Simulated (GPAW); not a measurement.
Crystal: Fe.

```
Fe
1.0
     0.00000    1.94174    1.96511
     1.49844    0.00000    1.96511
     1.49844    1.94174    0.00000
Fe
1
Direct
  0.00000 0.00000 0.00000
```

```yaml
Program: GPAW 26.7.0
Task: relaxation of cell and atoms
Functional: PBEsol
Dispersion: D3
Potentials_or_basis: PAW data sets generated in the run's folder for this functional
Cutoff: 600 eV
Basis: pw
k_mesh: 9 × 9 × 9
Occupations: fermi-dirac, width 0.05 eV
Spin: collinear spin, ferromagnetic start
Starting_moments: "[3.0] μB"
```

At the start: pressure -13.0 GPa; volume 11.44 Å³/atom.

Question: How do energy, volume and symmetry change on relaxing?

Answer: Over 8 steps the energy falls by 54.2 meV/atom and the volume is 10.72 Å³/atom (-6.3 %); space group Im-3m (No. 229, to 0.05 Å); moment 2.08 μB per cell.

The path:
| step | energy change (eV) | largest force (eV/Å) | pressure (GPa) | volume (Å³) |
| --- | --- | --- | --- | --- |
| 1 | 0.0000 | 0.0000 | -12.98 | 11.44 |
| 2 | -0.0306 | 0.0000 | -5.76 | 10.99 |
| 3 | -0.0416 | 0.0000 | 3.44 | 10.59 |
| 4 | -0.0453 | 0.0000 | 2.41 | 10.63 |
| 5 | -0.0536 | 0.0000 | -0.23 | 10.73 |
| 6 | -0.0541 | 0.0000 | -0.05 | 10.72 |
| 7 | -0.0541 | 0.0000 | -0.02 | 10.72 |
| 8 | -0.0542 | 0.0000 | 0.01 | 10.72 |

Final structure:
```cif
data_structure
_symmetry_space_group_name_H-M 'P 1'
_symmetry_Int_Tables_number 1
_cell_length_a 2.7781
_cell_length_b 2.4057
_cell_length_c 2.4058
_cell_angle_alpha 70.532
_cell_angle_beta 54.732
_cell_angle_gamma 54.736
_cell_volume 10.72
loop_
_atom_site_label
_atom_site_type_symbol
_atom_site_fract_x
_atom_site_fract_y
_atom_site_fract_z
_atom_site_occupancy
Fe1 Fe 0.00000 0.00000 0.00000 1
```

Caveat: each step starts from the last one's moments, so a moment once lost doesn't come back; the real-space grid changes only in steps as the cell moves; pairwise dispersion overbinds metals, which lowers pressure and volume.

Timing: the PBEsol+D3 cell relaxation behind this took 2.4 min of wall time on one thread of Arm Neoverse V2. The host was shared with other jobs.
